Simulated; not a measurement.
Runs of the program on EuCo2P2. It takes space group I4/mmm (No. 139, tetragonal). The conventional cell has a = 3.782 Å, b = 3.782 Å, c = 10.870 Å, α = 90.00°, β = 90.00°, γ = 90.00°. Around Eu (site symmetry 4/mmm) lie 8 P at 3.12 Å and 8 Co at 3.31 Å. Co (site symmetry -4m2) has 4 P at 2.19 Å as nearest neighbours. P (site symmetry 4mm) has 4 Co at 2.19 Å as nearest neighbours. The cell is a database's computed one.

| task | level | spin | cell | k mesh | smearing | points for each segment of the path | gap on the mesh (eV) | pressure (GPa) | moment (μB) | relaxed volume (Å³/atom) | largest force (eV/Å) |
| --- | --- | --- | --- | --- | --- | --- | --- | --- | --- | --- | --- |
| relaxation of cell and atoms | PBE | collinear, ferromagnetic start | relaxed | 10 × 10 × 10 | fermi-dirac 0.05 eV | - | - | 0.0 | 7.59 | 15.48 | - |
| band structure | PBE | non-collinear, ferromagnetic start, SOC | as given | 7 × 7 × 7 | fermi-dirac 0.05 eV | 14 | none | (a) | (b) | - | 0.66 |
| band structure | PBE | collinear, ferromagnetic start | as given | 10 × 10 × 10 | fermi-dirac 0.05 eV | 14 | none | 1.3 | 7.82 | - | 0.63 |
| relaxation of cell and atoms | LDA | collinear, ferromagnetic start | relaxed | 10 × 10 × 10 | fermi-dirac 0.05 eV | - | - | 0.0 | 7.74 | 13.60 | - |
| band structure | LDA | collinear, ferromagnetic start | as given | 10 × 10 × 10 | fermi-dirac 0.05 eV | 14 | none | -8.3 | 7.66 | - | (c) |
| single point | PBE | collinear, ferromagnetic start | as given | 10 × 10 × 10 | gaussian 0.011 eV | - | none | 1.3 | 7.77 | - | 0.63 |
| band structure | LDA | non-collinear, ferromagnetic start, SOC | as given | 7 × 7 × 7 | fermi-dirac 0.05 eV | 14 | none | -8.4 | 7.59 | - | 0.22 |

Alike in all rows: potentials or basis built-in PAW; cutoff (eV) 420.

Task: Fill in the values left out.

Result: (a) 1.2; (b) 7.76; (c) 0.18.

Caveats: without U or exact exchange the f levels are misplaced, which can close gaps and shift moments and volumes; spin-orbit coupling is left out, which moves the levels of the heavy elements (some runs); the PAW data sets come from PBE, with cores solved anew for the run's functional, which leaves a small shift of forces and pressure (some runs); the plane-wave basis is chosen anew once the cell has moved, so the energies of steps on either side of that aren't comparable (some runs); the thresholds are loose for stress (some runs).

A k mesh can miss the band edges, and rows without SOC leave out spin-orbit coupling on Eu.

A gap of «none» marks a metal or a gap under the smearing width.

Wall time of the runs with 5 atoms in the input: LDA band structure, 16 s; PBE single point, 25 s; PBE band structure, 30 s; LDA cell relaxation, 80 s; LDA band structure with spin-orbit coupling, 84 s; PBE cell relaxation, 91 s; PBE band structure with spin-orbit coupling, 2 min. They ran on 2 threads of AMD EPYC 9R45 (Zen 5) or Intel Xeon 6975P-C (Granite Rapids). Launch command: `dft run input.yaml --threads 2 --pin off --max-ram 5632MiB --backend cpu --events-out ev --progress --plain --runs-dir out`. The times give a sense of scale, and aren't a controlled comparison. The hosts were shared, so the times are rough. The program was a development build.
